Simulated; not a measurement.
6 guesses for InAs and where they end

Computed with DFT PBE, scalar-relativistic, plane waves, PAW. Settings: cutoff 420 eV, Γ-centred meshes spaced at most about 0.3 Å⁻¹, and about 0.25 Å⁻¹ or finer for metals (2π included), Gaussian smearing. No spin polarisation in the final relaxations.

Each guess was relaxed in cell and atoms at zero pressure, within the symmetry of its start. Temperature and zero-point effects are left out. Coordination counts As atoms around In (those within 1.25 times the shortest such distance or 1.15 times the sum of covalent radii; the shortest distance is added where it is long for a bond; a slash parts the counts of unlike sites).

```csv
guess,made from,start group,V start (Å³/atom),end group,V end (Å³/atom),coordination at the end,gap on mesh (eV),E over the lowest end (meV/atom)
1,a Materials Project cell,Fm-3m,23.8,Fm-3m (rock salt),23.8,In 6,0,202
2,random cell,Pm-3m,24.0,Pm-3m (caesium chloride),22.9,In 8 from 3.1 Å,0,430
3,a cell as deposited in COD,F-43m,27.7,F-43m (zinc blende),29.6,In 4,0,0
4,a Materials Project cell,P6_3mc,28.5,P6_3mc (wurtzite),29.6,In 4,0,9
5,random cell,P6/mmm,25.7,?,?,?,?,?
6,a Materials Project cell,Cmcm,24.2,Cmcm,24.5,In 5/6,0,193
```

Guess 5 as it starts:

```xyz
2
Lattice="3.7897 0.0000 0.0000 -1.8948 3.2820 0.0000 0.0000 0.0000 4.1308" Properties=species:S:1:pos:R:3 pbc="T T T"
In    0.0000    0.0000    0.0000
As    0.0000    0.0000    2.0654
```

**Question.** Fill in the missing row: what does this guess relax into, and where does it rank?

**Answer.** It ends in space group P6/mmm (No. 191), with a = 3.040 Å, c = 5.796 Å, 23.2 Å³/atom and no gap. It lies 0.41 eV/atom over the lowest end, above guess 1 and below guess 2. Counting As atoms around In, this end has In 2 and the lowest (guess 3) has In 4.

```
CELL_PARAMETERS angstrom
3.03983 0.00000 0.00000
-1.51992 2.63257 0.00000
0.00000 0.00000 5.79609
ATOMIC_POSITIONS crystal
In 0.00000 0.00000 0.00000
As 0.00000 0.00000 0.50000
```

Formation energies are uncorrected and refer to the elements' standard structures at the same level.

**Question.** Is the lowest end bound against the elements?

**Answer.** Yes: its formation energy is −0.24 eV/atom. A negative formation energy is needed for stability but isn't enough: competing phases decide.

For metals, differences of a few meV/atom aren't resolved. The zero gap of F-43m, P6_3mc may come from the functional, which often closes small gaps. The reference form of As is held partly by dispersion forces, which this level lacks. Cells relaxed within their symmetry can be saddle points. Some candidate types were left out of the draw beforehand, so a known form may be missing.

Zinc blende comes out lowest, as known for InAs, with wurtzite only 9 meV/atom above it. Both give each atom four unlike neighbours, so the eight valence electrons per formula unit fill the sp³ bonding states; the two differ only in how the tetrahedral layers stack. Across all six ends, energy rises as volume falls, because denser packing gives up these directional bonds without enough ionic gain to compensate. Coordination by As alone doesn't explain the order: the P6/mmm end has just two such neighbours, yet it is dense and high in energy. Its flat layers each hold a single element, with like atoms 3.040 Å apart, which wastes much of the polar In–As attraction.

Zinc-blende InAs is in reality a narrow-gap semiconductor, so its zero gap here probably reflects an In s-like conduction edge placed too low against the As p valence states. The compact rock-salt form is a natural candidate under compression, but zero-pressure energies alone don't establish a transition pressure.

Timing: 6 of the runs behind this (PBE cell relaxation; inputs of 2 to 12 atoms) took 25 s to 39 min of wall time each (median 58 s), on one thread of Arm Neoverse V2. Launch command: `dft run input.yaml --threads 1 --pin off --max-ram 2560MiB --backend cpu --events-out ev --progress --plain --runs-dir out`. The hosts were shared, and the program was a development build.
